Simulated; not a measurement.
The system is CaNi2.

```
Ni Ca
1.0
     0.00000    3.56266    3.56266
     3.56266    0.00000    3.56266
     3.56266    3.56266    0.00000
Ni Ca
4 2
Direct
  0.12500 0.12500 0.62500
  0.12500 0.62500 0.12500
  0.62500 0.12500 0.12500
  0.12500 0.12500 0.12500
  0.75000 0.75000 0.75000
  0.50000 0.50000 0.50000
```

The cell is a database's computed one.

- Program: an electronic-structure code
- Task: relaxation of cell and atoms
- Functional: BLYP
- Potentials or basis: built-in PAW
- Cutoff: 420 eV (not typed: the program's choice for these potentials)
- k mesh: 7 × 7 × 7
- Occupations: fermi-dirac, width 0.05 eV
- Spin: collinear spin, ferromagnetic start
- Starting moments: [1.0, 1.0, 1.0, 1.0, 0.0, 0.0] μB

At the start: volume 15.07 Å³/atom.

Where does the relaxation end?

It ends after 7 steps and the volume is 16.20 Å³/atom (+7.5 %); space group Fd-3m (No. 227, to 0.05 Å); moment 0.00 μB per cell.

The path:
| step | energy change (eV) | largest force (eV/Å) | volume (Å³) |
| --- | --- | --- | --- |
| 1 | 0.0000 | 0.0000 | 90.44 |
| 2 | -0.1333 | 0.0000 | 96.00 |
| 3 | -0.1366 | 0.0000 | 97.01 |
| 4 | -0.1366 | 0.0000 | 97.12 |
| 5 | -0.1389 | 0.0000 | 97.12 |
| 6 | -0.1389 | 0.0000 | 97.18 |
| 7 | -0.1389 | 0.0000 | 97.18 |

Final structure:
```
CELL_PARAMETERS angstrom
0.00000 3.64912 3.64912
3.64912 0.00000 3.64912
3.64912 3.64912 0.00000
ATOMIC_POSITIONS crystal
Ni 0.12500 0.12500 0.62500
Ni 0.12500 0.62500 0.12500
Ni 0.62500 0.12500 0.12500
Ni 0.12500 0.12500 0.12500
Ca 0.75000 0.75000 0.75000
Ca 0.50000 0.50000 0.50000
```

Caveat: the plane-wave basis is chosen anew once the cell has moved, so the energies of steps on either side of that aren't comparable; the PAW data sets come from PBE, with cores solved anew for the run's functional, which leaves a small shift of forces and pressure; the starting moments weren't kept.

The BLYP cell relaxation behind this (6 atoms in its input) needed 32 s of wall time on 2 threads of Intel Xeon 6975P-C (Granite Rapids), with a peak memory of 0.57 GiB. Launch command: `dft run input.yaml --threads 2 --pin off --max-ram 5120MiB --backend cpu --events-out ev --progress --plain --runs-dir out`. The host was shared, and the program was a development build.
